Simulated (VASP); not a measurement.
InCu2:

```
In Cu
1.0
     4.29430    0.00000    0.00000
    -2.14715    3.71897    0.00000
     0.00000    0.00000    5.23280
In Cu
2 4
Direct
  0.33333 0.66667 0.75000
  0.66667 0.33333 0.25000
  0.33333 0.66667 0.25000
  0.66667 0.33333 0.75000
  0.00000 0.00000 0.00000
  0.00000 0.00000 0.50000
```

| Property | Result |
| --- | --- |
| Program | VASP 6.6.1 |
| Task | relaxation of cell and atoms |
| Functional | PBE |
| Potentials or basis | VASP PAW PBE potentials, release 64 (In_d, Cu) |
| Cutoff | 600 eV |
| k mesh | 6 × 6 × 4 |
| Occupations | gaussian, width 0.1 eV |
| Spin | no spin polarisation |

At the start: pressure 14.5 GPa; volume 13.93 Å³/atom.

Problem. Where does the relaxation end?

Solution. Over 6 steps the energy falls by 68.8 meV/atom and the volume is 15.61 Å³/atom (+12.1 %); space group P6_3/mmc (No. 194, to 0.05 Å).

Step by step:
| step | energy change (eV) | largest force (eV/Å) | pressure (GPa) | volume (Å³) |
| --- | --- | --- | --- | --- |
| 1 | 0.0000 | 0.0000 | 14.50 | 83.57 |
| 2 | -0.3042 | 0.0000 | -5.24 | 99.75 |
| 3 | -0.4075 | 0.0000 | 0.03 | 93.59 |
| 4 | -0.4075 | 0.0000 | -0.37 | 93.79 |
| 5 | -0.4118 | 0.0000 | -0.30 | 93.74 |
| 6 | -0.4129 | 0.0000 | -0.11 | 93.67 |

Final structure:
```cif
data_structure
_symmetry_space_group_name_H-M 'P 1'
_symmetry_Int_Tables_number 1
_cell_length_a 4.5001
_cell_length_b 4.5001
_cell_length_c 5.3413
_cell_angle_alpha 90.000
_cell_angle_beta 90.000
_cell_angle_gamma 120.000
_cell_volume 93.67
loop_
_atom_site_label
_atom_site_type_symbol
_atom_site_fract_x
_atom_site_fract_y
_atom_site_fract_z
_atom_site_occupancy
In1 In 0.33333 0.66667 0.75000 1
In2 In 0.66667 0.33333 0.25000 1
Cu1 Cu 0.33333 0.66667 0.25000 1
Cu2 Cu 0.66667 0.33333 0.75000 1
Cu3 Cu 0.00000 0.00000 0.00000 1
Cu4 Cu 0.00000 0.00000 0.50000 1
```

Caveat: the volume moved by +12 % from the deposited cell, more than functionals usually miss.

Cost: the PBE cell relaxation behind this (6 atoms in its input) took 6.6 min (wall time) on one MPI rank of Intel Xeon Platinum 8488C (Sapphire Rapids). The command was `mpirun -np 1 vasp_std > vasp.out`. The host was shared, so the time is rough.
